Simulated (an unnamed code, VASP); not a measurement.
# HRh: VASP beside the unnamed code

```
H Rh
1.0
     0.00000    2.01248    2.01248
     2.01248    0.00000    2.01248
     2.01248    2.01248    0.00000
H Rh
1 1
Cartesian
  2.0125 2.0125 2.0125
  0.0000 0.0000 0.0000
```

The cell comes from a database or a generator and needn't be the stable form of this composition.

Alike in both runs: task single point; functional PBE; k mesh 20 × 20 × 20; occupations gaussian, width 0.15 eV; no spin polarisation.

```csv
,VASP,unnamed code
version,VASP 6.6.1,unnamed code
potentials or method,"VASP PAW PBE potentials, release 64 (H, Rh_pv)","scalar-relativistic, plane waves, PAW"
plane-wave cutoff (eV),520,420
valence electrons in the cell,16,18
```

```tsv
	VASP	unnamed code	unnamed code less VASP
gap on the k mesh at the Fermi level (eV)	none	none	-
pressure (GPa)	2.8	2.7	-0.16
```

A gap of «none» marks a metal or a gap that the smearing closes. The functional is the same, so the differences come from potentials, cutoffs and numerics. The two sets of potentials don't hold the same shells in valence.
